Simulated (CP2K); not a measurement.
## Mg2Ge under changes of volume

One of the cells (21.621 Å³/atom); the others are scaled copies at fixed shape and fractional positions:

```xyz
3
Lattice="4.5099 0.0000 0.0000 2.2550 3.9057 0.0000 2.2550 1.3019 3.6823" Properties=species:S:1:pos:R:3 pbc="T T T"
Ge    0.0000    0.0000    0.0000
Mg    6.7649    3.9057    2.7618
Mg    2.2550    1.3019    0.9206
```

```yaml
Program: CP2K 2026.2
Functional: LDA
Potentials_or_basis: GTH_POTENTIALS Ge GTH-PADE-q4, Mg GTH-PADE-q10; TZVP-MOLOPT-PBE-GTH basis
Density_cutoff: 19048 eV
k_mesh: 7 × 7 × 7
Occupations: fermi-dirac, width 0.1 eV
Spin: no spin polarisation
```

| volume (Å³/atom) | energy over the lowest point (meV/atom) | pressure (GPa) | gap on the mesh (eV) |
| --- | --- | --- | --- |
| 20.324 | 4.95 | 2.2 | 0.49 |
| 20.756 | 0.97 | 0.9 | 0.52 |
| 21.188 | 0.00 | -0.2 | 0.54 |
| 21.621 | ? | ? | ? |
| 22.053 | 6.42 | -2.1 | 0.47 |
| 22.486 | 13.30 | -2.9 | 0.42 |
| 22.918 | 22.27 | -3.6 | 0.38 |

What does the run at 21.621 Å³/atom give?

Energy over the lowest point 1.89 meV/atom; pressure -1.2 GPa; gap on the mesh 0.51 eV.

Worked out: A Birch-Murnaghan fit of order 3 (a polynomial in V^(-2/3)) to the other rows has its minimum at 21.11 Å³/atom with B0 = V·E''(V) = 52 GPa and B' = 3.5. It gives 1.94 meV/atom at 21.621 Å³/atom, against the run's 1.89, and -dE/dV = -1.2 GPa, against -1.2. 

Energies are extrapolated to zero smearing.

Caveats: an odd mesh through Γ misses points on the zone boundary, where band edges often lie; the basis of atomic orbitals isn't converged, which shifts pressures, moduli and gaps. Spin-orbit coupling on Ge is left out.

Time and hardware: 7 timed runs behind this (LDA single point; inputs of 3 atoms) took 50 to 84 s of wall time each (median 59 s), on one thread of Intel Xeon Platinum 8259CL (Skylake/Cascade Lake). Launch command: `OMP_NUM_THREADS=1 cp2k.psmp -i mg2ge_eos.inp -o mg2ge_eos.out`. The hosts were shared, so the times are rough.
